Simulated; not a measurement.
## Li$_{3}$BrO: pressure against volume

Li$_{3}$BrO, Pm-3m, a = 3.987 Å. The structure is a COD entry; whether it is the stable form wasn't checked. The program: PBE, PAW, 420 eV, Γ-centred 6×6×6 mesh on 5 atoms, Gaussian smearing 0.02 eV; no spin polarisation. Symmetry fixes shape and atoms, so the cell is only scaled; pressure is positive in compression.

| V (Å³/atom) | P (GPa) |
| --- | --- |
| 11.156 | ? |
| 11.536 | 5.60 |
| 11.916 | 3.44 |
| 12.297 | 1.59 |
| 12.677 | 0.00 |
| 13.057 | -1.37 |
| 13.438 | -2.54 |
| 13.945 | -3.86 |

Q: Take V0 = 12.677 Å³/atom, fit the third-order Birch–Murnaghan form to the other rows, and predict the missing pressure.

A: With the Eulerian strain f = ½[(V0/V)^(2/3) − 1] and y = P/[3f(1 + 2f)^(5/2)], the form is the line y = B0 + 1.5 B0 (B0′ − 4) f. Rows (f, y): 0.03245, 49.2; 0.02107, 49.1; 0.01025, 49.1; -0.00975, 49.2; -0.01906, 49.0; -0.03079, 49.0. Means f = 0.0006950, y = 49.100; Σ(Δf)² = 0.003005, ΣΔfΔy = 0.007255; the slope is their ratio. y = 49.10 + 2.414 f GPa, so B0 = 49.1 GPa and B0′ = 4 + 2 × (2.414)/(3 × 49.10) = 4.03. At V = 11.156, f = 0.04447, y = 49.21 and P = 8.12 GPa. The run gave 8.13 GPa, so the fit is 0.01 GPa too low, a small miss on the scale of the series.

Wall-clock times with 5 atoms in the input, where recorded: PBE single point (7 runs), 3 to 3.4 s each; PBE cell relaxation, 28 s. They ran on one thread of Intel Xeon at 2.5 GHz (Skylake/Cascade Lake). The times give a sense of scale, and aren't a controlled comparison. The hosts were shared, so the times are rough. The program was a development build.
